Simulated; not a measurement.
## GeP: where the heat goes in a short trajectory

These are results of an electronic-structure code, DFT PBE, scalar-relativistic, plane waves, PAW, not measurements. Settings: plane waves to 420 eV, k-mesh 2×2×2 (shifted by 0.5, 0.5, 0.5 steps), Fermi–Dirac smearing 0.069 eV. The mesh is coarse. No spin polarisation.

16 atoms start on the lattice sites below (V = 286.0 Å³, 1.02 times the source cell's; static pressure 1.31 GPa, largest force component 0.01 eV/Å) with velocities drawn for 800 K; Nosé–Hoover thermostat aiming at the same temperature, fixed cell, 45 steps of 3 fs.

```xyz
16
Lattice="0.0000 -7.1349 0.0000 -7.1349 0.0000 0.0000 3.5675 3.5675 -5.6180" Properties=species:S:1:pos:R:3 pbc="T T T"
Ge   -3.5675   -3.5675    0.0000
Ge   -1.7837   -1.7837   -2.8090
Ge    0.0000   -3.5675    0.0000
Ge    1.7837   -1.7837   -2.8090
Ge   -3.5675    0.0000    0.0000
Ge   -1.7837    1.7837   -2.8090
Ge    0.0000    0.0000    0.0000
Ge    1.7837    1.7837   -2.8090
P     0.0000    0.0000   -3.2191
P    -1.7837   -1.7837   -0.4101
P    -3.5675    0.0000   -3.2191
P    -5.3512   -1.7837   -0.4101
P     0.0000   -3.5675   -3.2191
P    -1.7837   -5.3512   -0.4101
P    -3.5675   -3.5675   -3.2191
P    -5.3512   -5.3512   -0.4101
```

```
t (fs) T (K) kinetic energy (meV/atom) potential energy over the first frame (meV/atom) P with the kinetic part (GPa)
   0.0    800                       96.9                                               0.0                           1.93
   9.0    692                       83.9                                              13.1                           2.59
  18.0    444                       53.9                                              43.5                           3.63
  27.0    247                       29.9                                              67.9                           4.41
  36.0    228                       27.6                                              70.7                           4.54
  45.0    332                       40.2                                              59.1                           4.15
  54.0    434                       52.6                                              48.8                           3.56
  63.0    467                       56.6                                              47.6                           3.08
  72.0    447                       54.2                                              53.3                           2.87
  81.0    426                       51.7                                              59.2                           2.91
  90.0    431                       52.2                                              62.0                           3.05
  99.0    450                       54.5                                              63.1                           3.21
 108.0    467                       56.6                                              64.3                           3.39
 117.0    475                       57.5                                              66.5                           3.57
 126.0    472                       57.2                                              69.7                           3.74
 135.0    470                       56.9                                              72.5                           3.87
```

T counts 3N − 3 degrees of freedom. Means over every step of the second half, not only the rows shown: T = 454 K, kinetic energy 55.0 meV/atom, potential energy 63.4 meV/atom, P = 3.30 GPa.

Task: Does the potential energy follow equipartition for harmonic vibrations?

Result: In a harmonic crystal each vibration holds as much potential as kinetic energy on average, here 55.0 meV/atom. The run has 63.4, a ratio of 1.15. That is near one, as for a crystal vibrating about its sites. So short a run gives a rough mean. T is still well under the temperature that the thermostat aims for. Electronic entropy is part of the potential energy at this smearing.

Task: Split the rise of pressure into the kinetic part and the rest. Can a thermal Grüneisen parameter be estimated?

Result: The program counts the kinetic part as N k_B T/V = 0.35 GPa. The pressure lies 1.99 GPa over the static one in all, so the forces add 1.64 GPa. For a harmonic mode with ω ∝ V^(−γ) and an amplitude that scales with the cell, the forces add (2γ − 2/3)U/V, which needs no equipartition; when U equals the kinetic energy K, this and the kinetic part 2K/(3V) sum to the Mie–Grüneisen γE_th/V. With U = N × 63.4 meV, γ = 1/3 + V ΔP_forces/(2U) = 1.77, for harmonic vibrations a mean over the modes weighted by their potential energy, for uniform scaling of the cell (in a layered or otherwise anisotropic crystal this differs from γ under hydrostatic pressure). Most solids fall between 1 and 3, and tetrahedral, framework and layered ones often lower; anharmonic motion and pressure swings in a cell of 16 atoms make this value uncertain by tenths or more. The mean pressure differs by 0.6 GPa between the two halves of this window, worth 0.5 in γ, so slow motion isn't averaged out and the value is a rough guess.

Cost: 1 run of about 12 core-minutes (earlier runs that led there not counted), on Arm Neoverse N1 (shared hosts).